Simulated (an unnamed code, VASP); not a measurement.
This is a calculation of SnS2 (Berndtite-2T) for the unnamed code.

Contents of input.yaml:

```yaml
crystal:
  lattice:
    - [3.639, 0.0, 0.0]
    - [-1.8195, 3.1514664444, 0.0]
    - [0.0, 0.0, 5.868]
  atoms:
    - { symbol: Sn, position: [0.0, 0.0, 0.0] }
    - { symbol: S, position: [0.6666666667, 0.3333333333, 0.75] }
    - { symbol: S, position: [0.3333333333, 0.6666666667, 0.25] }
hamiltonian:
  xc: pbe
  pseudopotentials: { kind: paw }
kpoints:
  mp_grid: { grid: [8, 8, 5] }
  band_path:
    path:
      - [[0.0, 0.0, 0.0], [0.5, 0.0, 0.0], [0.3333333333, 0.3333333333, 0.0], [0.0, 0.0, 0.0], [0.0, 0.0, 0.5], [0.5, 0.0, 0.5], [0.3333333333, 0.3333333333, 0.5], [0.0, 0.0, 0.5]]
      - [[0.5, 0.0, 0.5], [0.5, 0.0, 0.0]]
      - [[0.3333333333, 0.3333333333, 0.0], [0.3333333333, 0.3333333333, 0.5]]
    npoints: 14
scf:
  occupations: { method: fermi_dirac, width: 0.05 }
  n_extra_bands: 7
output:
  forces: true
  stress: true
  eigenvalues: true
  fatbands: false
```

Potentials or basis: unnamed-code PAW.

Run with:

```sh
$ dft run input.yaml --threads 2 --pin off --max-ram 5632MiB --backend cpu --events-out ev --progress --plain --runs-dir out
```

Question: Translate it to VASP 6.6.1. Potentials there: VASP PAW PBE potentials, release 54 (Sn_d, S).

Answer: As run (the cutoff follows the program's own potentials):

File INCAR:

```
  ALGO = Normal
  EDIFF = 1E-6
  ENCUT = 520
  GGA = PE
  ISIF = 2
  ISMEAR = -1
  LASPH = T
  LCHARG = F
  LREAL = F
  LWAVE = F
  NBANDS = 20
  NELM = 100
  PREC = Accurate
  SIGMA = 0.05
```

Contents of KPOINTS:

```
k-points
0
Gamma
  8 8 5
```

POSCAR

```
SnS2
1.0
    3.6390000000      0.0000000000      0.0000000000
   -1.8195000000      3.1514664444      0.0000000000
    0.0000000000      0.0000000000      5.8680000000
Sn S
1 2
Direct
    0.0000000000      0.0000000000      0.0000000000
    0.6666666667      0.3333333333      0.7500000000
    0.3333333333      0.6666666667      0.2500000000
```

KPOINTS_OPT

```
path GMKGALHA,LM,KH
10
line-mode
reciprocal
 0.0000000000  0.0000000000  0.0000000000  G
 0.5000000000  0.0000000000  0.0000000000  M

 0.5000000000  0.0000000000  0.0000000000  M
 0.3333333333  0.3333333333  0.0000000000  K

 0.3333333333  0.3333333333  0.0000000000  K
 0.0000000000  0.0000000000  0.0000000000  G

 0.0000000000  0.0000000000  0.0000000000  G
 0.0000000000  0.0000000000  0.5000000000  A

 0.0000000000  0.0000000000  0.5000000000  A
 0.5000000000  0.0000000000  0.5000000000  L

 0.5000000000  0.0000000000  0.5000000000  L
 0.3333333333  0.3333333333  0.5000000000  H

 0.3333333333  0.3333333333  0.5000000000  H
 0.0000000000  0.0000000000  0.5000000000  A

 0.5000000000  0.0000000000  0.5000000000  L
 0.5000000000  0.0000000000  0.0000000000  M

 0.3333333333  0.3333333333  0.0000000000  K
 0.3333333333  0.3333333333  0.5000000000  H
```

Potentials or basis: VASP PAW PBE potentials, release 54 (Sn_d, S).

Launch:

```bash
$ cat potpaw_PBE.54/Sn_d/POTCAR potpaw_PBE.54/S/POTCAR > POTCAR
$ mpirun -np 1 vasp_std > vasp.out
```

Both were run:

|  | VASP | unnamed code | unnamed code less VASP |
| --- | --- | --- | --- |
| gap on the k mesh at the Fermi level (eV) | 1.48 | 1.46 | -0.013 |
| least direct gap on the mesh (eV) | 1.95 | 1.95 | 0.000 |
| gap along the band path (eV) | 1.43 | 1.42 | -0.011 |
| pressure (GPa) | 4.2 | 4.3 | +0.11 |
| largest component of the traceless stress (GPa) | 0.23 | 0.26 | +0.028 |
| rms of the force components (eV/Å) | 0.113 | 0.117 | +0.0037 |

Atom by atom the forces differ by 0.004 eV/Å (rms over components). The functional is the same, so the differences come from potentials, cutoffs and numerics.

Caveats: spin-orbit coupling is left out, which moves the levels of the heavy elements; this functional lacks dispersion, which binds the layers, so the pressure and a relaxed spacing across them are unreliable.

How long it took:

- unnamed code: 7.4 s of wall time on 2 threads of an Intel Xeon at 2.5 GHz (Skylake/Cascade Lake), started by `dft run input.yaml --threads 2 --pin off --max-ram 5632MiB --backend cpu --events-out ev --progress --plain --runs-dir out`.

Each run was timed once on a shared host, so it is rough. A time includes anything else that the run computed. The unnamed code was a development build.
